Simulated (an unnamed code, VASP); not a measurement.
**Two plane-wave programs on TlBr**

```
Tl Br
1.0
     0.00000    3.29687    3.29687
     3.29687    0.00000    3.29687
     3.29687    3.29687    0.00000
Tl Br
1 1
Cartesian
  0.0000 0.0000 0.0000
  3.2969 3.2969 3.2969
```

Change from the starting cell: volume scaled by 0.96.

Alike in both runs: task single point; functional PBE; k mesh 7 × 7 × 7; occupations fermi-dirac, width 0.05 eV; no spin polarisation.

```csv
,VASP,unnamed code
version,VASP 6.6.1,unnamed code
potentials or method,"VASP PAW PBE potentials, release 64 (Tl_d, Br)",unnamed-code PAW
plane-wave cutoff (eV),520,420
valence electrons in the cell,20,20
```

The unnamed code gave:

```
gap on the k mesh at the Fermi level (eV) : 2.31
least direct gap on the mesh (eV)         : 2.31
pressure (GPa)                            : 1.6
```

Question: What did VASP give for the same quantities?

Answer: gap on the k mesh at the Fermi level (eV): 2.32; least direct gap on the mesh (eV): 2.32; pressure (GPa): 1.6.

Caveats: spin-orbit coupling is left out, which as a rule narrows the gap of such compounds by several tenths of an eV; an odd mesh through Γ misses points on the zone boundary, where band edges often lie (VASP); odd divisions of the mesh miss points on the zone boundary, where band edges often lie, so the gap on the mesh can be too wide (unnamed code).

How long it took:

|  | VASP | unnamed code |
| --- | --- | --- |
| wall time | not given | 0.86 s |
| run on | 1 core | 2 threads |
| processor | Intel Xeon 6975P-C (Granite Rapids) | Arm Neoverse V1 |
| launch command | `mpirun -np 1 vasp_std > vasp.out` | `dft run input.yaml --threads 2 --pin off --max-ram 5120MiB --backend cpu --events-out ev --progress --plain --runs-dir out` |

Each run was timed once on a host shared with other jobs, which can slow it. A run may also have computed things that aren't shown. The unnamed code was a development build.
